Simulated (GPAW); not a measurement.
# RbCl (Pm-3m) in GPAW: convergence with convergence criteria

Aim: find how far convergence criteria must go before the results for RbCl settle, at PBE. This setting moves, with any that are tied to it; all else stays.

Everything below comes from runs of GPAW 26.7.0. Logs are shortened: lines on timing, memory, paths and dates and some standing lists are left out, and cuts for length are marked. The log counts tension as positive stress, the text compression.

### Step 1. The structure

The structure is cubic, space group Pm-3m (No. 221). The conventional cell has a = 3.936 Å, b = 3.936 Å, c = 3.936 Å, α = 90.00°, β = 90.00°, γ = 90.00°. Rb (site symmetry m-3m) is surrounded by 8 Cl at 3.41 Å. Around Cl (site symmetry m-3m) lie 8 Rb at 3.41 Å.

Measurements of this composition are mostly on another form, of space group No. 225.

### Step 2. With convergence criteria density=0.001 energy=0.01 eigenstates=0.0001

Contents of run.py:

```python
from ase.dft.bandgap import bandgap
from ase.io import read, write
from ase.units import GPa
from gpaw import GPAW, PW

atoms = read('RbCl.xyz')

calc = GPAW(mode=PW(600),
            xc='PBE',
            kpts={'size': (7, 7, 7), 'gamma': True},
            occupations={'name': 'fermi-dirac', 'width': 0.05},
            nbands=16,
            convergence={'density': 0.001, 'energy': 0.01, 'eigenstates': 0.0001},
            maxiter=100,
            txt='gpaw.txt')
atoms.calc = calc
energy = atoms.get_potential_energy()
forces = atoms.get_forces()
stress = atoms.get_stress()
calc.write('gs.gpw')
write('result.traj', atoms)
print(f'Energy: {energy:.6f} eV')
print('Forces (eV/A):')
print(forces.round(4))
print('Stress (GPa):', (stress / GPa).round(3))
print('Fermi level:', round(calc.get_fermi_level(), 4), 'eV')
print(f'Gap: {bandgap(calc)[0]:.4f} eV, direct: {bandgap(calc, direct=True)[0]:.4f} eV')
```

Contents of RbCl.xyz:

```xyz
2
Lattice="3.9359705100 0.0000000000 0.0000000000 0.0000000000 3.9359705100 0.0000000000 0.0000000000 0.0000000000 3.9359705100" Properties=species:S:1:pos:R:3 pbc="T T T"
Rb     0.0000000000      0.0000000000      0.0000000000
Cl     1.9679852550      1.9679852550      1.9679852550
```

Potentials or basis: GPAW PAW data sets (gpaw-data 1.2.1), pw.

Launch:

```
$ OMP_NUM_THREADS=1 python run.py
```

gpaw.txt:

```text
__  _  _
 | _ |_)|_||  |
 |__||  | ||/\| - 26.7.0

Input parameters:
  mode=PW(ecut=600.0),
  convergence={'density': 0.001, 'energy': 0.01, 'eigenstates': 0.0001},
  kpts=MonkhorstPack(size=(7, 7, 7), gamma=True),
  maxiter=100,
  nbands=16,
  occupations=Occupations(name='fermi-dirac', width=0.05),
  xc=XC(name='PBE')

Diagonalizing LCAO Hamiltonian
Converting LCAO to pw mode
   .---------.
  /|         |
 * |         |
 | |         |
 | |   Cl    |
 | .---------.
 |/         /
 Rb--------*

Atoms  # Å, Bohr magnetons
|   | symbol |        x |        y |        z |    initial magnetic moments |
|---|--------|----------|----------|----------|-----------------------------|
| 0 |     Rb | 0.000000 | 0.000000 | 0.000000 | ( 0.0000,  0.0000,  0.0000) |
| 1 |     Cl | 1.967985 | 1.967985 | 1.967985 | ( 0.0000,  0.0000,  0.0000) |

Unit cell  # Å
| periodic |        x |        y |        z |  lengths |    angles |
|----------|----------|----------|----------|----------|-----------|
|      yes | 3.935971 | 0.000000 | 0.000000 | 3.935971 | 90.000000 |
|      yes | 0.000000 | 3.935971 | 0.000000 | 3.935971 | 90.000000 |
|      yes | 0.000000 | 0.000000 | 3.935971 | 3.935971 | 90.000000 |

Number of symmetries: 48
Symmetry operations  # r_c * U_cc + t_c -> r_c
|    | kind |            matrix            |
|----|------|------------------------------|
|  0 |  E   |  1, 0, 0,  0, 1, 0,  0, 0, 1 |
|  1 |  σ   |  1, 0, 0,  0, 1, 0,  0, 0,-1 |
|  2 |  σ   |  1, 0, 0,  0, 0, 1,  0, 1, 0 |
|  3 |  C4  |  1, 0, 0,  0, 0, 1,  0,-1, 0 |
|  4 |  C4  |  1, 0, 0,  0, 0,-1,  0, 1, 0 |
|  5 |  σ   |  1, 0, 0,  0, 0,-1,  0,-1, 0 |
|  6 |  σ   |  1, 0, 0,  0,-1, 0,  0, 0, 1 |
|  7 |  C2  |  1, 0, 0,  0,-1, 0,  0, 0,-1 |
|  8 |  σ   |  0, 1, 0,  1, 0, 0,  0, 0, 1 |
|  9 |  C2  |  0, 1, 0,  1, 0, 0,  0, 0,-1 |
| 10 |  C3  |  0, 1, 0,  0, 0, 1,  1, 0, 0 |
| 11 |  S6  |  0, 1, 0,  0, 0, 1, -1, 0, 0 |
| 12 |  S6  |  0, 1, 0,  0, 0,-1,  1, 0, 0 |
| 13 |  C3  |  0, 1, 0,  0, 0,-1, -1, 0, 0 |
| 14 |  C4  |  0, 1, 0, -1, 0, 0,  0, 0, 1 |
| 15 |  S4  |  0, 1, 0, -1, 0, 0,  0, 0,-1 |
| 16 |  C3  |  0, 0, 1,  1, 0, 0,  0, 1, 0 |
| 17 |  S6  |  0, 0, 1,  1, 0, 0,  0,-1, 0 |
| 18 |  σ   |  0, 0, 1,  0, 1, 0,  1, 0, 0 |
| 19 |  C4  |  0, 0, 1,  0, 1, 0, -1, 0, 0 |
| 20 |  C2  |  0, 0, 1,  0,-1, 0,  1, 0, 0 |
| 21 |  S4  |  0, 0, 1,  0,-1, 0, -1, 0, 0 |
| 22 |  S6  |  0, 0, 1, -1, 0, 0,  0, 1, 0 |
| 23 |  C3  |  0, 0, 1, -1, 0, 0,  0,-1, 0 |
| 24 |  S6  |  0, 0,-1,  1, 0, 0,  0, 1, 0 |
| 25 |  C3  |  0, 0,-1,  1, 0, 0,  0,-1, 0 |
| 26 |  C4  |  0, 0,-1,  0, 1, 0,  1, 0, 0 |
| 27 |  σ   |  0, 0,-1,  0, 1, 0, -1, 0, 0 |
| 28 |  S4  |  0, 0,-1,  0,-1, 0,  1, 0, 0 |
| 29 |  C2  |  0, 0,-1,  0,-1, 0, -1, 0, 0 |
| 30 |  C3  |  0, 0,-1, -1, 0, 0,  0, 1, 0 |
| 31 |  S6  |  0, 0,-1, -1, 0, 0,  0,-1, 0 |
| 32 |  C4  |  0,-1, 0,  1, 0, 0,  0, 0, 1 |
| 33 |  S4  |  0,-1, 0,  1, 0, 0,  0, 0,-1 |
| 34 |  S6  |  0,-1, 0,  0, 0, 1,  1, 0, 0 |
| 35 |  C3  |  0,-1, 0,  0, 0, 1, -1, 0, 0 |
| 36 |  C3  |  0,-1, 0,  0, 0,-1,  1, 0, 0 |
| 37 |  S6  |  0,-1, 0,  0, 0,-1, -1, 0, 0 |
| 38 |  σ   |  0,-1, 0, -1, 0, 0,  0, 0, 1 |
| 39 |  C2  |  0,-1, 0, -1, 0, 0,  0, 0,-1 |
| 40 |  σ   | -1, 0, 0,  0, 1, 0,  0, 0, 1 |
| 41 |  C2  | -1, 0, 0,  0, 1, 0,  0, 0,-1 |
| 42 |  C2  | -1, 0, 0,  0, 0, 1,  0, 1, 0 |
| 43 |  S4  | -1, 0, 0,  0, 0, 1,  0,-1, 0 |
| 44 |  S4  | -1, 0, 0,  0, 0,-1,  0, 1, 0 |
| 45 |  C2  | -1, 0, 0,  0, 0,-1,  0,-1, 0 |
| 46 |  C2  | -1, 0, 0,  0,-1, 0,  0, 0, 1 |
| 47 |  i   | -1, 0, 0,  0,-1, 0,  0, 0,-1 |

BZ-sampling:
  Number of BZ points: 343
  Number of IBZ points: 20

  Monkhorst-Pack size: [7, 7, 7]
  Monkhorst-Pack shift: [0, 0, 0]

K-points  # in reciprocal-cell coordinates
|     |                                coordinates |     weight |
|-----|--------------------------------------------|------------|
|   0 | (  0.00000000,   0.00000000,   0.00000000) | 0.00291545 |
|   1 | (  0.14285714,   0.00000000,   0.00000000) | 0.01749271 |
|   2 | (  0.14285714,   0.14285714,   0.00000000) | 0.03498542 |
|   3 | (  0.14285714,   0.14285714,   0.14285714) | 0.02332362 |
|   4 | (  0.28571429,   0.00000000,   0.00000000) | 0.01749271 |
|   5 | (  0.28571429,   0.14285714,   0.00000000) | 0.06997085 |
|   6 | (  0.28571429,   0.14285714,   0.14285714) | 0.06997085 |
|   7 | (  0.28571429,   0.28571429,   0.00000000) | 0.03498542 |
|   8 | (  0.28571429,   0.28571429,   0.14285714) | 0.06997085 |
|   9 | (  0.28571429,   0.28571429,   0.28571429) | 0.02332362 |
| ... |                                            |            |
|  19 | (  0.42857143,   0.42857143,   0.42857143) | 0.02332362 |

Plane wave coefficients: 2048
Cutoff: 600.0 eV

Spin-components: 1 (collinear spins)
Bands:           16
Projectors:      10
Spin-degeneracy: 2
Datatype:        complex128

Parallelization:
  kpt:    1
  domain: 1
  band:   1

Density:
  Valence electrons: 16.0
  Components: 1
  Grid points: [24 24 24]
  Charge: 0.0  # |e|

Potential:
  Grid points: [24 24 24]

species:
  Rb:
    name:    Rubidium
    Z:       37.0
    valence: 9
    core:    28
    charge:  0.0  # [|e|]
    compensation charges:
      type: gauss
      rc: 0.38  # [Å]
      lmax: 2
    cutoffs:
      filter: 2.43  # [Å]
      core: 1.99  # [Å]
    projectors
    | kind |    occ | energy [eV] | rcut [Å] |
    |------|--------|-------------|----------|
    |   4s |  2.000 |     -31.879 |    1.376 |
    |   5s |  1.000 |      -2.231 |    1.376 |
    |   4p |  6.000 |     -15.966 |    1.270 |
    |    p |        |      11.245 |    1.270 |
    |    d |        |       0.000 |    1.217 |

    Using partial waves for Rb as LCAO basis

  Cl:
    name:    Chlorine
    Z:       17.0
    valence: 7
    core:    10
    charge:  0.0  # [|e|]
    compensation charges:
      type: gauss
      rc: 0.25  # [Å]
      lmax: 2
    cutoffs:
      filter: 1.40  # [Å]
      core: 1.49  # [Å]
    projectors
    | kind |    occ | energy [eV] | rcut [Å] |
    |------|--------|-------------|----------|
    |   3s |  2.000 |     -20.689 |    0.794 |
    |   3p |  5.000 |      -8.594 |    0.794 |
    |    s |        |       6.523 |    0.794 |
    |    p |        |      18.617 |    0.794 |
    |    d |        |       0.000 |    0.794 |

    Using partial waves for Cl as LCAO basis

Reference energy: -93658.301819  # eV

eigensolver:
  PPCG
  Converge bands: occupied
  niter=2

density mixing:
  MSR1-Mixer
  Pratt-step length: 0.05
  Maximum mixing coefficient: 0.75
  Old densities: 10
  SVD Regularization: 0.005
  Good broyden scale: 1.0
  Trust region scale: 1.0
  Backstep threshold: 4.0
  History deletion threshold: 6.0
  Fourier metric: weight=20.0, sigma=0.015

occupation numbers:
  Fermi-Dirac:
    width: 0.0500  # eV

poisson solver:
  ecut: 4800.0  # eV

xc functional:
  name: PBE with 2 nearest neighbor stencil

convergence criteria:
- Maximum integral of absolute [dens]ity change: 0.001 electrons / valence electron
- Maximum [total energy] change in last 3 cyles: 0.01 eV / valence electron
- Maximum integral of absolute [eigenst]ate change: 0.0001 eV^2 / valence electron
maximum number of iterations: 100

SCF iterations
|iter     | |      energy | eigst |  dens |
|---------|-|-------------|-------|-------|
|iter:   1| |   -6.772663 | -0.89 |       |
|iter:   2| |   -6.718985 | -2.84 | -1.28 |
|iter:   3| |   -6.496378 | -2.13 | -1.32 |
|iter:   4| |   -6.496812 | -3.58 | -1.74 |
|iter:   5| |   -6.497924c| -4.24c| -2.13 |
|iter:   6| |   -6.497990c| -4.40c| -2.93 |
|iter:   7| |   -6.498001c| -5.06c| -3.43c|

Converged in 7 steps
Energy contributions relative to reference atoms: (reference = -93658.301819)

Energy contributions:
  Kinetic:           8.366870
  Coulomb:          -7.733913
  Zero:              0.003468
  External:          0.000000
  Xc:               -7.134427
  Entropy:           0.000000
  Spinorbit:         0.000000
  ----------------------------
  Free energy:      -6.498001
  Extrapolated:     -6.498001

dipole moment: (-15.070985, -15.070985, -15.070985)  # |e|*Ang

Fermi level: 3.199
Eigenvalues  # (at kpt = [0.000, 0.000, 0.000])
| band index |      eig [eV] | occ [0-2] |
|------------|---------------|-----------|
|          0 |       -23.356 |     2.000 |
|          1 |       -11.203 |     2.000 |
|          2 |        -7.285 |     2.000 |
|          3 |        -7.285 |     2.000 |
|          4 |        -7.285 |     2.000 |
|          5 |         1.096 |     2.000 |
|          6 |         1.096 |     2.000 |
|          7 |         1.096 |     2.000 |
|          8 |         6.158 |     0.000 |
|          9 |         7.428 |     0.000 |
|         10 |         7.428 |     0.000 |
|         11 |        12.151 |     0.000 |
|         12 |        12.151 |     0.000 |
|         13 |        12.151 |     0.000 |
|         14 |        15.021 |     0.000 |
|         15 |        15.030 |     0.000 |

Gap: 4.990 eV
Transition (v -> c):
  (s=0, k=16, n=7, [0.43, 0.43, 0.00]) -> (s=0, k=0, n=8, [0.00, 0.00, 0.00])
Direct/indirect transitions are different
Direct gap: 5.063 eV
Transition at: (s=0, k=0, n=7, [0.00, 0.00, 0.00])

Forces  # eV/Ang
|        x |        y |        z |
|----------|----------|----------|
|  0.00000 |  0.00000 |  0.00000 |  # Rb   0
| -0.00000 | -0.00000 | -0.00000 |  # Cl   1

Stress tensor  # eV/Ang^3
|         x |         y |         z |
|-----------|-----------|-----------|
| -0.005606 |  0.000000 |  0.000000 |
|  0.000000 | -0.005606 |  0.000000 |
|  0.000000 |  0.000000 | -0.005606 |

# Writing to gs.gpw (mode='')
```

Wall time 8.6 s (1 thread of Arm Neoverse V1, shared host); peak memory 0.15 GiB.

What came out:

```yaml
Free_energy: -6.4980 eV
Pressure: 0.9 GPa
Band_gap_on_the_k_mesh: 4.99 eV, indirect (least direct gap 5.06 eV)
```

### Step 3. With convergence criteria default

Edit run.py of step 2 so:

```diff
@@ -12,3 +12,2 @@
             nbands=16,
-            convergence={'density': 0.001, 'energy': 0.01, 'eigenstates': 0.0001},
             maxiter=100,
```

RbCl.xyz is that of step 2.

Potentials or basis: GPAW PAW data sets (gpaw-data 1.2.1), pw.

Launch:

```
$ OMP_NUM_THREADS=1 python run.py
```

Run time: 11 s. Hardware: 1 thread of Arm Neoverse V1, shared host; peak memory 0.15 GiB.

Results (log left out):

```
Free energy            : -6.4980 eV
Pressure               : 0.9 GPa
Band gap on the k mesh : 4.99 eV, indirect (least direct gap 5.06 eV)
```

### Step 4. With convergence criteria density=1e-05 energy=1e-05

Edit run.py of step 3 so:

```diff
@@ -12,2 +12,3 @@
             nbands=16,
+            convergence={'density': 1e-05, 'energy': 1e-05},
             maxiter=100,
```

RbCl.xyz is that of step 3.

Launch:

```
$ OMP_NUM_THREADS=1 python run.py
```

It took 11 s on 1 thread of Arm Neoverse V1, shared host; peak memory 0.15 GiB.

It converged, with:

* Free energy: -6.4980 eV
* Pressure: 0.9 GPa
* Band gap on the k mesh: 4.99 eV, indirect (least direct gap 5.06 eV)

### Step 5. With convergence criteria density=1e-05 forces=0.0001

Edit run.py of step 4 so:

```diff
@@ -12,3 +12,3 @@
             nbands=16,
-            convergence={'density': 1e-05, 'energy': 1e-05},
+            convergence={'density': 1e-05, 'forces': 0.0001},
             maxiter=100,
```

RbCl.xyz is that of step 4.

Launch:

```
$ OMP_NUM_THREADS=1 python run.py
```

Run time: 12 s. Hardware: 1 thread of Arm Neoverse V1, shared host; peak memory 0.15 GiB.

It converged, with:

- Free energy: -6.4980 eV
- Pressure: 0.9 GPa
- Band gap on the k mesh: 4.99 eV, indirect (least direct gap 5.06 eV)

### Step 6. With convergence criteria density=1e-06 energy=1e-06 eigenstates=1e-10

Edit run.py of step 5 so:

```diff
@@ -12,3 +12,3 @@
             nbands=16,
-            convergence={'density': 1e-05, 'forces': 0.0001},
+            convergence={'density': 1e-06, 'energy': 1e-06, 'eigenstates': 1e-10},
             maxiter=100,
```

RbCl.xyz is that of step 5.

Potentials or basis: GPAW PAW data sets (gpaw-data 1.2.1), pw.

Launch:

```
$ OMP_NUM_THREADS=1 python run.py
```

Wall time 14 s (1 thread of Arm Neoverse V1, shared host); peak memory 0.15 GiB.

Results (log left out):

```yaml
Free_energy: -6.4980 eV
Pressure: 0.9 GPa
Band_gap_on_the_k_mesh: 4.99 eV, indirect (least direct gap 5.06 eV)
```

### Step 7. Result

```
                        convergence criteria  energy less the tightest run, at zero smearing (meV/atom)  SCF cycles  CPU time (s)  peak memory (GiB)
density=0.001 energy=0.01 eigenstates=0.0001                                                       0.00           7           8.6               0.15
                                     default                                                       0.00           8            11               0.15
                  density=1e-05 energy=1e-05                                                       0.00           9            11               0.15
                 density=1e-05 forces=0.0001                                                       0.00          10            12               0.15
density=1e-06 energy=1e-06 eigenstates=1e-10                                                       0.00          11            14               0.15
```

Against the tightest run, the energy stays within 1 meV/atom from density=0.001 energy=0.01 eigenstates=0.0001 on. The tightest run that finished is the yardstick and may itself not be fully converged.

Caveats: an odd mesh through Γ misses points on the zone boundary, where band edges often lie.
